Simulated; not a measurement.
**LaSb: all-electron results**

```yaml
crystal:
  lattice:
    - [0.00000, 3.24500, 3.24500]
    - [3.24500, 0.00000, 3.24500]
    - [3.24500, 3.24500, 0.00000]
  atoms:
    - { symbol: La, position: [0.00000, 0.00000, 0.00000] }
    - { symbol: Sb, position: [0.50000, 0.50000, 0.50000] }
```

Atoms are numbered in the order listed.

The cell is COD entry 1537613, as deposited and not checked against the literature; nothing was relaxed.

Spin–orbit coupling is left out, though it moves levels of the heavy atoms by tenths of an eV or more.

All numbers are computed: DFT, PBE, all-electron LAPW, scalar-relativistic; DFT, PBE, PAW with the program's default frozen-core files, scalar-relativistic.

For LAPW: a Γ-centred 10×10×10 k mesh, Fermi–Dirac smearing of 0.05 eV, basis error target 1 meV/atom, no spin polarisation. PAW takes a cutoff of 420 eV at this cell. The runs share mesh, smearing and spin set-up. Values come from LAPW unless marked.

```json
{"Pressure at this cell": "1.52 GPa", "Band gap": "none at this level of theory (metallic, semimetallic, or a small gap that the functional closes)", "Density of states at the Fermi level (0.2 eV bin)": "0.16 states/eV per cell", "Löwdin charges (with 0.03 e of the cell spilling out of the atomic basis, so their sizes and signs hang on that basis)": "La1 0.36, Sb2 -0.34 e", "Bader charges (from the PAW run)": "La1 +1.47, Sb2 -1.47 e", "Volume per atom": "34.17 Å³"}
```

Timing: of two timed runs behind this (inputs of 2 atoms), the shorter took 22 s of wall time and the longer 23 s, on one thread (processor not recorded). The program was a development build.
